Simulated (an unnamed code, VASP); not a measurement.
Given: the input of a run of the unnamed code on TiO.

The input input.yaml:

```yaml
crystal:
  lattice:
    - [4.9216594013, 0.0, 0.0]
    - [-2.4608297006, 4.2622820703, 0.0]
    - [0.0, 0.0, 2.8344801196]
  atoms:
    - { symbol: Ti, position: [0.0, 0.0, 0.0] }
    - { symbol: Ti, position: [0.3333333333, 0.6666666667, 0.5] }
    - { symbol: Ti, position: [0.6666666667, 0.3333333333, 0.5] }
    - { symbol: O, position: [0.0, 0.39444076, 0.0] }
    - { symbol: O, position: [0.39444076, 0.0, 0.0] }
    - { symbol: O, position: [0.60555924, 0.60555924, 0.0] }
hamiltonian:
  xc: pbe
  pseudopotentials: { kind: paw }
kpoints:
  mp_grid: { grid: [6, 6, 9] }
scf:
  occupations: { method: fermi_dirac, width: 0.05 }
output:
  forces: true
  stress: true
  eigenvalues: true
```

Potentials or basis: unnamed-code PAW.

Run with:

```bash
$ dft run input.yaml --threads 2 --pin off --max-ram 5120MiB --backend cpu --events-out ev --progress --plain --runs-dir out
```

Problem. Set up the same calculation for VASP 6.6.1. Potentials there: VASP PAW PBE potentials, release 64 (Ti_sv, O).

Solution. As run (the cutoff follows the program's own potentials):

INCAR

```
PREC = Accurate
ENCUT = 520
EDIFF = 1E-7
ISMEAR = -1
SIGMA = 0.05
LREAL = F
LASPH = T
NELM = 80
ALGO = Normal
ISIF = 2
LWAVE = F
LCHARG = F
GGA = PE
NBANDS = 36
```

File KPOINTS:

```
regular mesh
0
Gamma
  6 6 9
```

POSCAR

```
TiO
1.0
    4.9216594013      0.0000000000      0.0000000000
   -2.4608297006      4.2622820703      0.0000000000
    0.0000000000      0.0000000000      2.8344801196
Ti O
3 3
Direct
    0.0000000000      0.0000000000      0.0000000000
    0.3333333333      0.6666666667      0.5000000000
    0.6666666667      0.3333333333      0.5000000000
    0.0000000000      0.3944407600      0.0000000000
    0.3944407600      0.0000000000      0.0000000000
    0.6055592400      0.6055592400      0.0000000000
```

Potentials or basis: VASP PAW PBE potentials, release 64 (Ti_sv, O).

The run is started by

```sh
$ cat potpaw_PBE.64/Ti_sv/POTCAR potpaw_PBE.64/O/POTCAR > POTCAR
$ mpirun -np 1 vasp_std > vasp.out
```

Both were run:

|  | VASP | unnamed code | unnamed code less VASP |
| --- | --- | --- | --- |
| gap on the k mesh at the Fermi level (eV) | none | none | - |
| pressure (GPa) | 13.6 | 12.8 | -0.81 |
| largest component of the traceless stress (GPa) | 1.01 | 0.95 | -0.060 |
| rms of the force components (eV/Å) | 0.053 | 0.047 | -0.0069 |

Atom by atom the forces differ by 0.007 eV/Å (rms over components). A gap of «none» marks a metal or a gap that the smearing closes.

Caveats: semilocal functionals often make such compounds metallic where correlation or magnetic order opens a gap, which also shifts bond lengths; the pressure holds a Pulay correction of +0.6 GPa for the finite cutoff (unnamed code).

How long it took:

|  | unnamed code | VASP |
| --- | --- | --- |
| wall time | 3.2 s | not given |
| run on | 2 threads | 1 core |
| processor | Intel Xeon at 2.7 GHz | Intel Xeon Platinum 8488C (Sapphire Rapids) |
| launch command | `dft run input.yaml --threads 2 --pin off --max-ram 5120MiB --backend cpu --events-out ev --progress --plain --runs-dir out` | `mpirun -np 1 vasp_std > vasp.out` |

Each time is that of a single run on a shared host, so it is rough. A time includes anything else that the run computed. The unnamed code was a development build. These times show the scale of the cost.
